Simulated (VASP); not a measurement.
BaO:

```
Ba O
1.0
     3.81863    0.00000    0.00000
    -1.90932    3.30703    0.00000
     0.00000    0.00000    6.65420
Ba O
2 2
Cartesian
  1.9093 1.1023 4.9906
  0.0000 2.2047 1.6635
  0.0000 0.0000 0.0000
  0.0000 0.0000 3.3271
```

The cell comes from a database or a generator and needn't be the stable form of this composition.

Program: VASP 6.6.1. Alike in all runs: task single point; level HSE(alpha, omega); potentials or basis VASP PAW PBE potentials, release 64 (Ba_sv, O); no spin polarisation; cell as given; k mesh 4 × 4 × 2; cutoff (eV) 520; smearing fermi-dirac 0.05 eV; the mesh is coarse, so values aren't converged.

Problem. Order these runs on this cell by their band gap on the k mesh, lowest first.
A. screening parameter 0.6
B. screening parameter 0.15
C. screening parameter 0.3
D. screening parameter 0.4
E. screening parameter 0.1

Solution. A (2.94 eV), D (3.22 eV), C (3.42 eV), B (3.84 eV), E (4.02 eV).

Caveats: all runs use coarse meshes; spin-orbit coupling is left out, which moves the levels of the heavy elements.

A k mesh can miss the band edges.

Timing: 5 timed runs behind this (HSE(alpha single point; inputs of 4 atoms) took 3.6 to 4.3 min of wall time each (median 3.8 min), on one MPI rank of Intel Xeon Platinum 8559C (Emerald Rapids). Launch command: `mpirun -np 1 vasp_std > vasp.out`. The hosts were shared with other jobs, which can slow a run.
